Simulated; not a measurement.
## Calculated gradients around a point defect for TlF with an F vacancy

Defect: an F vacancy, cell charge +1, 63 atoms; a supercell of TlF (space group P4/nmm) built from a structure deposited in the COD, with the ions relaxed around the defect (PBE).

Space group I4mm (No. 107); a = 10.6995, c = 24.4925 Å.

| site | Wyckoff | site symmetry | x | y | z |
| --- | --- | --- | --- | --- | --- |
| Tl1 | 2a | 4mm | 0.5000 | 0.5000 | 0.4405 |
| Tl2 | 8c | ..m | 0.7488 | 0.2512 | 0.1885 |
| Tl4 | 4b | 2mm. | 0.5000 | 0.0000 | 0.4384 |
| Tl5 | 4b | 2mm. | 0.0000 | 0.5000 | 0.1891 |
| Tl8 | 8c | ..m | 0.7502 | 0.7502 | 0.4388 |
| Tl11 | 2a | 4mm | 0.0000 | 0.0000 | 0.2014 |
| Tl12 | 2a | 4mm | 0.0000 | 0.0000 | 0.4362 |
| Tl13 | 2a | 4mm | 0.0000 | 0.0000 | 0.6900 |
| Tl17 | 8d | .m. | 0.7400 | 0.0000 | 0.0615 |
| Tl18 | 8d | .m. | 0.5000 | 0.2518 | 0.3121 |
| Tl19 | 8d | .m. | 0.0000 | 0.2530 | 0.3112 |
| Tl20 | 8d | .m. | 0.7446 | 0.5000 | 0.0599 |
| F33 | 8c | ..m | 0.7502 | 0.2498 | 0.3378 |
| F35 | 4b | 2mm. | 0.0000 | 0.5000 | 0.0856 |
| F36 | 4b | 2mm. | 0.0000 | 0.5000 | 0.3375 |
| F39 | 8c | ..m | 0.7493 | 0.7493 | 0.5866 |
| F42 | 2a | 4mm | 0.0000 | 0.0000 | 0.3344 |
| F43 | 2a | 4mm | 0.0000 | 0.0000 | 0.5883 |
| F44 | 2a | 4mm | 0.5000 | 0.5000 | 0.3405 |
| F48 | 8d | .m. | 0.2510 | 0.5000 | 0.4135 |
| F49 | 8d | .m. | 0.0000 | 0.7484 | 0.6613 |
| F50 | 8d | .m. | 0.0000 | 0.2383 | 0.1616 |
| F51 | 8d | .m. | 0.2508 | 0.0000 | 0.4116 |

One atom of each set is listed; the run and its k-mesh use a cell of 63 atoms with edges of 14.39, 14.39, 10.70 Å.

The vacancy sits at fractional position (0.0000, 0.0000, 0.0894).

Method: Kohn–Sham DFT, PBE, plane waves and PAW, scalar-relativistic, 420 eV cutoff, Γ-centred 2×2×2 k-points, Fermi–Dirac smearing 0.01 eV, cell charge +1.

V_zz is the principal component of the electric field gradient with the largest magnitude, and η = (V_xx − V_yy)/V_zz.

The last gradient column comes from a run on the pure host: its own cell of 4 atoms at the same lattice, PBE, 9×9×6 k-points, ions relaxed with PBE. Small differences can come from the two k-meshes.

(1) List the sites by distance from the defect with their parameters.

Answers

(1) The run is not spin-polarised.

```
site  atoms alike  distance (Å)  to the next image (Å)  V_zz (10²¹ V/m²)     η  V_zz (η) in the pure host
Tl11            1          2.74                  11.05              8.55  0.00              -10.96 (0.00)
Tl17            4          2.86                   7.95            -12.99  0.68              -10.96 (0.00)
 F50            4          3.10                   8.34              1.29  0.65                0.64 (0.00)
 Tl1            1          3.65                  11.30            -13.02  0.00              -10.96 (0.00)
 F39            4          3.77                   8.46             -0.40  0.51                0.64 (0.00)
 Tl2            4          4.51                   8.79            -10.20  0.15              -10.96 (0.00)
 F48            4          5.06                   9.12              0.66  0.22                0.64 (0.00)
 Tl8            4          5.29                   9.23            -11.40  0.00              -10.96 (0.00)
 F35            2          5.35                   5.35              2.17  0.59                0.64 (0.00)
 F36            2          8.10                   8.10              0.74  0.51                0.64 (0.00)
Tl12            1          8.44                   8.44             -9.32  0.00              -10.96 (0.00)
```

The nearest sites are listed, then the nearest (where missing) and the farthest of each element: 11 of 23 sites, with |V_zz| up to 12.21 on the others.

Against the pure host, among the host's own atoms, the gradient tensor moves most on Tl11 at 2.74 Å, by 19.51 along its most changed direction (V_zz from -10.96 to 8.55); on Tl12, the farthest listed (8.44 Å), it moves by 1.65. On F39 and F35 the largest value lies along another axis than in the host, so the two V_zz can't be compared directly. On Tl11 the defect's part outweighs the host's, and V_zz turns sign along the same axis.

The defect repeats with the cell of 63 atoms, so it feels its images. F35, F36 and Tl12 lie about as near to a second image as to the first, so V_zz and η there (zeros too) aren't those beside a lone defect. A uniform background compensates the cell's charge. Spin–orbit coupling is left out, which by the program's warning shifts gradients at and beside heavy atoms such as Tl by some per cent, and by up to a factor of two.

The relaxation (5 steps) took 5.6 min of wall time (22 min of CPU time) and 5.7 GiB at its peak, on 4 threads of Arm Neoverse V1 (aarch64; 8 cores open to the job, memory cap 8.0 GiB, no GPU), a shared host with a load of 0.6 a core.
